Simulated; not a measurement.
# YHSe: a single-point run

The task is a single-point run on YHSe. The structure is shown as the input types it.

Method: density functional or hybrid calculation with the settings of its input, plane waves (as first typed).

1 further run of the same task is left out (it didn't finish).

## 1. The structure to begin with

The structure is hexagonal, space group P-6m2 (No. 187). Conventional cell: a = 3.839 Å, b = 3.839 Å, c = 3.918 Å, α = 90.00°, β = 90.00°, γ = 120.00°. Y (site symmetry -6m2) has 3 H at 2.22 Å and 6 Se at 2.96 Å as nearest neighbours. H (site symmetry -6m2) has 3 Y at 2.22 Å as nearest neighbours. Se (site symmetry -6m2) has 6 Y at 2.96 Å and 6 H at 2.96 Å as nearest neighbours.

Structure file:

```cif
data_structure
_symmetry_space_group_name_H-M 'P-6m2'
_symmetry_Int_Tables_number 187
_cell_length_a 3.8388
_cell_length_b 3.8388
_cell_length_c 3.9183
_cell_angle_alpha 90.000
_cell_angle_beta 90.000
_cell_angle_gamma 120.000
_cell_volume 50.01
loop_
_atom_site_label
_atom_site_type_symbol
_atom_site_symmetry_multiplicity
_atom_site_Wyckoff_symbol
_atom_site_fract_x
_atom_site_fract_y
_atom_site_fract_z
_atom_site_occupancy
Y1 Y 1 a 0.00000 0.00000 0.00000 1
H1 H 1 c 0.33333 0.66667 0.00000 1
Se1 Se 1 f 0.66667 0.33333 0.50000 1
```

## 2. Input and run

Contents of input.yaml:

```yaml
crystal:
  lattice:
    - [3.8387608593, 0.0, 0.0]
    - [-1.9193804296, 3.3244644232, 0.0]
    - [0.0, 0.0, 3.9183359365]
  atoms:
    - { symbol: "Y", position: [0.0, 0.0, 0.0] }
    - { symbol: H, position: [0.3333333333, 0.6666666667, 0.0] }
    - { symbol: Se, position: [0.6666666667, 0.3333333333, 0.5] }
kpoints:
  mp_grid: { grid: [6, 6, 4] }
hamiltonian:
  xc: pbe
  pseudopotentials: { paw: { folder: soft_1 } }
scf:
  occupations: { method: fixed }
  n_extra_bands: 4
  max_iter: 59
output:
  forces: true
  stress: true
  eigenvalues: true
basis:
  ecutwfc: 80
```

Run with:

```bash
dft run input.yaml --threads 4 --pin off --max-ram 4608MiB --backend cpu --events-out ev --progress --plain --runs-dir out
```

Q: Will this input give a usable result? If not, why, and what should change?

This run ends as converged, with warnings (cutoff below recommended). It gives a pressure of -30 GPa, which is large.

In the input, basis.ecutwfc is 80. The basis cutoff is far too low: the plane waves can't represent the orbitals near the cores. The potentials' recommended cutoff is 420 eV.

To check: delete basis.ecutwfc (the default then holds).

Cost: of two timed runs behind this (inputs of 3 atoms), the shorter needed 0.53 s of wall time and the longer 1.1 s, on 4 threads of Arm Neoverse V1. Of these: PBE single point, 1.1 s. The hosts were shared, and the program was a development build.
